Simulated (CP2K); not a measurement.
# TaW (Cmmm) in CP2K: relaxation of cell and atoms with PBEsol

Aim: the relaxation of cell and atoms of TaW with PBEsol.

Program: CP2K 2026.2. These are calculated values, not measurements. Logs are shortened: lines on timing, memory, paths and dates and some standing lists are left out, and cuts for length are marked.

**1. The crystal as given**

It takes space group Cmmm (No. 65, orthorhombic). Conventional cell: a = 3.228 Å, b = 4.614 Å, c = 4.521 Å, α = 90.00°, β = 90.00°, γ = 90.00°. W (site symmetry mmm) has 4 Ta at 2.78 Å and 4 W at 2.82 Å as nearest neighbours. Ta (site symmetry mmm) is surrounded by 4 W at 2.78 Å and 4 Ta at 2.82 Å.

The cell comes from a database or a generator and needn't be the stable form of this composition.

**2. Relaxation of cell and atoms, PBEsol**

Input file taw_vcrelax.inp:

```
&GLOBAL
  PROJECT taw_vcrelax
  RUN_TYPE CELL_OPT
  PRINT_LEVEL LOW
&END GLOBAL
&FORCE_EVAL
  METHOD QS
  STRESS_TENSOR ANALYTICAL
  &DFT
    BASIS_SET_FILE_NAME BASIS_MOLOPT_UZH
    POTENTIAL_FILE_NAME POTENTIAL_UZH
    &MGRID
      CUTOFF 450
      REL_CUTOFF 60
      NGRIDS 4
    &END MGRID
    &QS
      METHOD GPW
      EPS_DEFAULT 1.0E-9
      EXTRAPOLATION USE_PREV_P
    &END QS
    &KPOINTS
      SCHEME MONKHORST-PACK 8 8 5
      GAMMA_CENTERED T
    &END KPOINTS
    &SCF
      SCF_GUESS ATOMIC
      EPS_SCF 1.0E-6
      MAX_SCF 100
      ADDED_MOS 16
      CHOLESKY OFF
      EPS_EIGVAL 1.0E-7
      &DIAGONALIZATION ON
        ALGORITHM STANDARD
      &END DIAGONALIZATION
      &MIXING ON
        METHOD BROYDEN_MIXING
        ALPHA 0.4
        BETA 1.5
        NBUFFER 8
      &END MIXING
      &SMEAR ON
        METHOD FERMI_DIRAC
        ELECTRONIC_TEMPERATURE [K] 1160.452
      &END SMEAR
    &END SCF
    &XC
      &XC_FUNCTIONAL
        &GGA_X_PBE_SOL
        &END GGA_X_PBE_SOL
        &GGA_C_PBE_SOL
        &END GGA_C_PBE_SOL
      &END XC_FUNCTIONAL
    &END XC
    &PRINT
      &KPOINTS ON
      &END KPOINTS
      &MULLIKEN ON
        &EACH
          CELL_OPT 0
        &END EACH
        ADD_LAST NUMERIC
      &END MULLIKEN
      &MO ON
        ENERGIES T
        OCCUPATION_NUMBERS T
        &EACH
          QS_SCF 0
          CELL_OPT 0
        &END EACH
        ADD_LAST NUMERIC
      &END MO
      &LOWDIN ON
        &EACH
          CELL_OPT 0
        &END EACH
        ADD_LAST NUMERIC
      &END LOWDIN
      &HIRSHFELD ON
        SHAPE_FUNCTION DENSITY
        &EACH
          CELL_OPT 0
        &END EACH
        ADD_LAST NUMERIC
      &END HIRSHFELD
    &END PRINT
  &END DFT
  &SUBSYS
    &CELL
      A 2.8156310853 0.0000000000 0.0000000000
      B -0.9649541523 2.6451166123 0.0000000000
      C 0.0000000000 0.0000000000 4.5213984100
      PERIODIC XYZ
    &END CELL
    &COORD
      W   0.9253384665 1.3225583061 2.2606992050
      Ta  0.0000000000 0.0000000000 0.0000000000
    &END COORD
    &KIND W
      BASIS_SET TZVP-MOLOPT-PBE-GTH-q14
      POTENTIAL GTH-PBE-q14
    &END KIND
    &KIND Ta
      BASIS_SET TZVP-MOLOPT-PBE-GTH-q13
      POTENTIAL GTH-PBE-q13
    &END KIND
    &PRINT
      &ATOMIC_COORDINATES ON
      &END ATOMIC_COORDINATES
      &CELL ON
      &END CELL
    &END PRINT
  &END SUBSYS
  &PRINT
    &FORCES ON
    &END FORCES
    &STRESS_TENSOR ON
    &END STRESS_TENSOR
  &END PRINT
&END FORCE_EVAL
&MOTION
  &CELL_OPT
    OPTIMIZER BFGS
    MAX_ITER 40
    MAX_FORCE [eV*angstrom^-1] 0.03
    RMS_FORCE [eV*angstrom^-1] 0.03
    MAX_DR 1.0E-2
    RMS_DR 1.0E-2
    EXTERNAL_PRESSURE [bar] 0.0
    PRESSURE_TOLERANCE [bar] 300
    KEEP_SPACE_GROUP T
  &END CELL_OPT
  &PRINT
    &TRAJECTORY ON
    &END TRAJECTORY
    &CELL ON
    &END CELL
    &FORCES ON
    &END FORCES
    &STRESS ON
    &END STRESS
    &RESTART OFF
    &END RESTART
    &RESTART_HISTORY OFF
    &END RESTART_HISTORY
  &END PRINT
&END MOTION
```

Potentials or basis: POTENTIAL_UZH W GTH-PBE-q14, Ta GTH-PBE-q13; TZVP-MOLOPT-PBE-GTH basis.

Launch:

```
$ OMP_NUM_THREADS=1 cp2k.psmp -i taw_vcrelax.inp -o taw_vcrelax.out
```

taw_vcrelax.out:

```text

 CP2K| version string:                                       CP2K version 2026.2
 CP2K| Input file name                                           taw_vcrelax.inp

 GLOBAL| Force Environment number                                              1
 GLOBAL| Basis set file name                                    BASIS_MOLOPT_UZH
 GLOBAL| Potential file name                                       POTENTIAL_UZH
 GLOBAL| MM Potential file name                                     MM_POTENTIAL
 GLOBAL| Coordinate file name                                      __STD_INPUT__
 GLOBAL| Method name                                                        CP2K
 GLOBAL| Project name                                                taw_vcrelax
 GLOBAL| Run type                                                       CELL_OPT
 GLOBAL| FFT library                                                       FFTW3
 GLOBAL| Diagonalization library                                       ScaLAPACK
[... 7 lines left out ...]
 GLOBAL| CPU model name                          AMD EPYC 9R45 96-Core Processor

 CELL| Volume [angstrom^3]:                                            33.673895
 CELL| Vector a [angstrom]:       2.816     0.000     0.000   |a| =     2.815631
 CELL| Vector b [angstrom]:      -0.965     2.645     0.000   |b| =     2.815631
 CELL| Vector c [angstrom]:       0.000     0.000     4.521   |c| =     4.521398
 CELL| Angle (b,c), alpha [degree]:                                    90.000000
 CELL| Angle (a,c), beta  [degree]:                                    90.000000
 CELL| Angle (a,b), gamma [degree]:                                   110.042268
 CELL| Numerically orthorhombic:                                              NO
 CELL| Periodicity                                                           XYZ

 CELL_REF| Volume [angstrom^3]:                                        33.673895
 CELL_REF| Vector a [angstrom     2.816     0.000     0.000   |a| =     2.815631
 CELL_REF| Vector b [angstrom    -0.965     2.645     0.000   |b| =     2.815631
 CELL_REF| Vector c [angstrom     0.000     0.000     4.521   |c| =     4.521398
 CELL_REF| Angle (b,c), alpha [degree]:                                90.000000
 CELL_REF| Angle (a,c), beta  [degree]:                                90.000000
 CELL_REF| Angle (a,b), gamma [degree]:                               110.042268
 CELL_REF| Numerically orthorhombic:                                          NO
 CELL_REF| Periodicity                                                       XYZ
[... 9 lines left out ...]
 TOTAL NUMBERS AND MAXIMUM NUMBERS

  Total number of            - Atomic kinds:                                   2
                             - Atoms:                                          2
                             - Shell sets:                                     2
                             - Shells:                                        22
                             - Primitive Cartesian functions:                 12
                             - Cartesian basis functions:                     82
                             - Spherical basis functions:                     70

  Maximum angular momentum of- Orbital basis functions:                        3
                             - Local part of the GTH pseudopotential:          2
                             - Non-local part of the GTH pseudopotential:      4

 MODULE QUICKSTEP: ATOMIC COORDINATES IN ANGSTROM

   Atom Kind Element         X             Y             Z       Z(eff)     Mass
      1    1 W    74      0.925338      1.322558      2.260699  14.0000 183.8400
      2    2 Ta   73      0.000000      0.000000      0.000000  13.0000 180.9479

 SCF PARAMETERS         Density guess:                                    ATOMIC
                        --------------------------------------------------------
                        max_scf:                                             100
[... 7 lines left out ...]
                        --------------------------------------------------------
                        level_shift [a.u.]:                             0.000000
                        added MOs                                        16    0
                        --------------------------------------------------------
                        Mixing method:                            BROYDEN_MIXING
                                                charge density mixing in g-space
                        --------------------------------------------------------
                        Smear method:                                FERMI_DIRAC
                        Electronic temperature [K]:                       1160.5
                        Electronic temperature [a.u.]:                  3.67E-03
                        Accuracy threshold:                             1.00E-10
                        --------------------------------------------------------
                        No outer SCF

 *******************************************************************************
                                    Kpoints
 *******************************************************************************
 BRILLOUIN| K-point scheme                                        Monkhorst-Pack
[... 835 lines left out ...]
 *** WARNING in qs_wf_history_methods.F:805 :: Change in cell ***
 *** neighborlist: might affect quality of initial guess      ***

 *** WARNING in qs_wf_history_methods.F:805 :: Change in cell ***
 *** neighborlist: might affect quality of initial guess      ***

 Extrapolation method: previous_p

 Number of electrons:                                                         27
 Number of occupied orbitals:                                                 14
 Number of molecular orbitals:                                                30
[... 208 lines left out ...]
 OPT| Scaling factor                                                0.0000000000
 OPT| Step size                                                     0.0114445633
 OPT| Trust radius                                                  0.4724315332
 OPT| Decrease in energy                                                     YES
 OPT|
 OPT| Maximum step size                                             0.0114445633
 OPT| Convergence limit for maximum step size                       0.0100000000
 OPT| Maximum step size is converged                                          NO
 OPT|
 OPT| RMS step size                                                 0.0038016524
 OPT| Convergence limit for RMS step size                           0.0100000000
 OPT| RMS step size is converged                                             YES
 OPT|
 OPT| Maximum gradient                                              0.0004284268
 OPT| Convergence limit for maximum gradient                        0.0005834072
 OPT| Maximum gradient is converged                                          YES
 OPT|
 OPT| RMS gradient                                                  0.0001662625
 OPT| Convergence limit for RMS gradient                            0.0005834072
 OPT| RMS gradient is converged                                              YES
 OPT|
 OPT| Pressure deviation [bar]                                  -1579.9977520228
 OPT| Pressure tolerance [bar]                                    300.0000000000
 OPT| Pressure is converged                                                   NO
 OPT| **************************************************************************
[... 107 lines left out ...]
 OPT| Scaling factor                                                0.0000000000
 OPT| Step size                                                     0.0018546108
 OPT| Trust radius                                                  0.4724315332
 OPT| Decrease in energy                                                     YES
 OPT|
 OPT| Maximum step size                                             0.0018546108
 OPT| Convergence limit for maximum step size                       0.0100000000
 OPT| Maximum step size is converged                                         YES
 OPT|
 OPT| RMS step size                                                 0.0007601160
 OPT| Convergence limit for RMS step size                           0.0100000000
 OPT| RMS step size is converged                                             YES
 OPT|
 OPT| Maximum gradient                                              0.0001713725
 OPT| Convergence limit for maximum gradient                        0.0005834072
 OPT| Maximum gradient is converged                                          YES
 OPT|
 OPT| RMS gradient                                                  0.0000700658
 OPT| Convergence limit for RMS gradient                            0.0005834072
 OPT| RMS gradient is converged                                              YES
 OPT|
 OPT| Pressure deviation [bar]                                    275.8966820863
 OPT| Pressure tolerance [bar]                                    300.0000000000
 OPT| Pressure is converged                                                  YES
 OPT| **************************************************************************

 *******************************************************************************
 ***                    GEOMETRY OPTIMIZATION COMPLETED                      ***
 *******************************************************************************

 write_final_structure: Optimization converged, writing XYZ file gladly:
  taw_vcrelax-FINAL-1_8.xyz

 write_final_structure: Optimization converged, writing CIF file gladly:
  taw_vcrelax-FINAL-1_8.cif

 write_final_structure: Done!

                    Reevaluating energy at the minimum

 CELL| Volume [angstrom^3]:                                            33.031693
 CELL| Vector a [angstrom]:       2.785     0.000     0.000   |a| =     2.784868
 CELL| Vector b [angstrom]:      -0.933     2.624     0.000   |b| =     2.785013
 CELL| Vector c [angstrom]:      -0.000     0.000     4.520   |c| =     4.520197
 CELL| Angle (b,c), alpha [degree]:                                    90.000000
 CELL| Angle (a,c), beta  [degree]:                                    90.000000
 CELL| Angle (a,b), gamma [degree]:                                   109.576147
 CELL| Numerically orthorhombic:                                              NO
 CELL| Periodicity                                                           XYZ
[... 533 lines left out ...]
 MO|     29               1.502183              40.876478               0.000000
 MO|     30               1.509746              41.082273               0.000000
 MO| Sum:                                                              27.889266
 MO| E(Fermi):            0.534861 a.u.         14.554301 eV

 [... the levels of further k-points ...]

 !-----------------------------------------------------------------------------!
                     Mulliken Population Analysis

 #  Atom  Element  Kind  Atomic population                           Net charge
       1     W        1         13.432791                              0.567209
       2     Ta       2         13.567209                             -0.567209
 # Total charge                             27.000000                 -0.000000

 !-----------------------------------------------------------------------------!

 !-----------------------------------------------------------------------------!
                           Hirshfeld Charges

  #Atom  Element  Kind  Ref Charge     Population                    Net charge
      1       W      1      14.000         13.998                         0.002
      2       Ta     2      13.000         13.002                        -0.002

  Total Charge                                                            0.000
 !-----------------------------------------------------------------------------!

 LOWDIN POPULATION ANALYSIS

 #  Atom  Element  Kind  Atomic population                           Net charge
       1     W        1         14.275901                             -0.275901
       2     Ta       2         12.724099                              0.275901
 # Total charge                             27.000000                 -0.000000

 ENERGY| Total FORCE_EVAL ( QS ) energy [hartree]           -126.188348739173605
```

Run time: 8 min. Hardware: 1 thread of AMD EPYC 9R45 (Zen 5), shared host; peak memory 0.49 GiB.

What came out:

```yaml
Free_energy: -3433.7596 eV
Relaxed_volume: 16.52 Å³/atom
Relaxed_cell: a = 2.785 Å, b = 2.785 Å, c = 4.520 Å, α = 90.00°, β = 90.00°, γ = 109.58°
Space_group_after_relaxing_to_0.05_Å: Cmmm (No. 65)
Energy_gained_by_relaxing: 5.5 meV/atom
Ionic_steps: 10
Pressure_after_relaxing: 0.0 GPa
Band_gap_on_the_k_mesh: none (metal or under the smearing width)
Mulliken_charges: W +0.57; Ta -0.57 e
```

Stress tensor (GPa, compression positive):
```
-0.03 -0.06  0.00
-0.06 -0.08  0.00
 0.00  0.00  0.19
```

The path:
| step | energy change (eV) | largest force (eV/Å) | volume (Å³) |
| --- | --- | --- | --- |
| 1 | 0.0000 | 0.0000 | 33.67 |
| 2 | -0.0032 | 0.0000 | 33.56 |
| 3 | -0.0100 | 0.0000 | 33.02 |
| 4 | -0.0101 | 0.0000 | 33.04 |
| 5 | -0.0103 | 0.0000 | 33.08 |
| 6 | -0.0106 | 0.0000 | 33.11 |
| 7 | -0.0109 | 0.0000 | 33.10 |
| 8 | -0.0110 | 0.0000 | 33.06 |
| 9 | -0.0111 | 0.0000 | 33.03 |
| 10 | -0.0111 | 0.0000 | 33.03 |

Final structure:
```yaml
crystal:
  lattice:
    - [2.78487, 0.00000, 0.00000]
    - [-0.93314, 2.62403, 0.00000]
    - [0.00000, 0.00000, 4.52020]
  atoms:
    - { symbol: W, position: [0.50000, 0.50000, 0.50000] }
    - { symbol: Ta, position: [0.00000, 0.00000, 0.00000] }
```

Caveat: Mulliken charges move with the basis; the potentials were made for another functional, which shifts forces and pressure; the basis of atomic orbitals isn't converged, which shifts pressures, moduli and gaps. The run has no spin-orbit coupling, so splittings on Ta, W are missing.
